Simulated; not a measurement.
# What moves the field gradients of BaBiO3?

Cell of run 1: a structure deposited in the COD, taken as it stands.

Space group C2/m (No. 12); a = 10.6206, b = 6.1322, c = 6.1851 Å, β = 125.39°.

| site | Wyckoff | site symmetry | x | y | z |
| --- | --- | --- | --- | --- | --- |
| Ba | 4i | m | 0.2490 | 0.0000 | 0.7456 |
| Bi3 | 2a | 2/m | 0.0000 | 0.0000 | 0.0000 |
| Bi4 | 2d | 2/m | 0.5000 | 0.0000 | 0.5000 |
| O5 | 4i | m | 0.2611 | 0.0000 | 0.1947 |
| O7 | 8j | 1 | 0.4645 | 0.7580 | 0.7022 |

One atom of each set is listed; the run and its k-mesh use a cell of 10 atoms with edges of 6.13, 6.13, 6.19 Å.

Relaxed positions (PBE, cell held):

Ba (0.2493, 0.0000, 0.7411)
Bi3 (0.0000, 0.0000, 0.0000)
Bi4 (0.5000, 0.0000, 0.5000)
O5 (0.2593, 0.0000, 0.1786)
O7 (0.4550, 0.7564, 0.6949)

All runs are DFT with the program (plane waves and PAW, scalar-relativistic unless spin–orbit coupling is named, Γ-centred meshes, Fermi–Dirac smearing where given) in this cell.

Run 1: PBE, atoms as given; 420 eV, 9×9×9 k-points, smearing 0.05 eV.
Run 2: PBE, atoms relaxed; 420 eV, 9×9×9 k-points, smearing 0.05 eV.
Run 3: r2SCAN, at the relaxed atoms; 500 eV, 9×9×9 k-points, smearing 0.05 eV.
Run 4: PBE with spin–orbit coupling, at the relaxed atoms; 420 eV, 9×9×9 k-points, smearing 0.05 eV.
Run 5: LDA, at the relaxed atoms; 420 eV, 9×9×9 k-points, smearing 0.05 eV.

```json
{"run": "1", "Ba V_zz (η)": "-5.47 (0.57)", "Bi3 V_zz (η)": "-1.08 (0.83)", "Bi4 V_zz (η)": "-0.74 (0.35)"}
{"run": "2", "Ba V_zz (η)": "-7.39 (0.63)", "Bi3 V_zz (η)": "-1.86 (0.26)", "Bi4 V_zz (η)": "-1.62 (0.03)"}
{"run": "3", "Ba V_zz (η)": "-7.68 (0.63)", "Bi3 V_zz (η)": "-1.81 (0.16)", "Bi4 V_zz (η)": "-1.71 (0.03)"}
{"run": "4", "Ba V_zz (η)": "-7.38 (0.63)", "Bi3 V_zz (η)": "-1.88 (0.33)", "Bi4 V_zz (η)": "-1.53 (0.11)"}
{"run": "5", "Ba V_zz (η)": "?", "Bi3 V_zz (η)": "?", "Bi4 V_zz (η)": "?"}
```

V_zz in 10²¹ V/m²; 3 of the 5 sets of like atoms are followed.

**Question.** Estimate the row of run 5.

**Answer.** Ba: -7.49 (0.61); Bi3: -1.96 (0.30); Bi4: -1.63 (0.03). It lies nearest to run 2, from whose tensors on these sites it differs by 0.11 at most (largest principal value of the difference, on Ba). Taken one at a time, the positions of the atoms (as given or relaxed) move the tensors on these sites by up to 1.92 (largest principal value of the change, on Ba), the functional (between the two that differ most) by 0.29 (Ba), spin–orbit coupling by 0.19 (Bi4). On Bi4 V_xx and V_yy change places between runs (or their axes turn by over 50°), so η hides a larger change.

In runs 1, 2, 3, 4, 5 the gap is small for the k-mesh or the smearing, and small gradients can still move by 0.1 × 10²¹ V/m² or more. In run 1 the atoms aren't at the calculated equilibrium (largest force 0.41 eV/Å).

Timing: 5 timed runs behind this (inputs of 10 atoms) needed 9.3 to 93 s of wall time each (median 23 s), on 4 threads of AMD EPYC 9R45 (Zen 5). Launch command: `dft run input.yaml --threads 4 --pin off --max-ram 8192MiB --backend cpu --events-out ev --progress --plain --runs-dir out`. The hosts were shared with other jobs. The program was a development build.
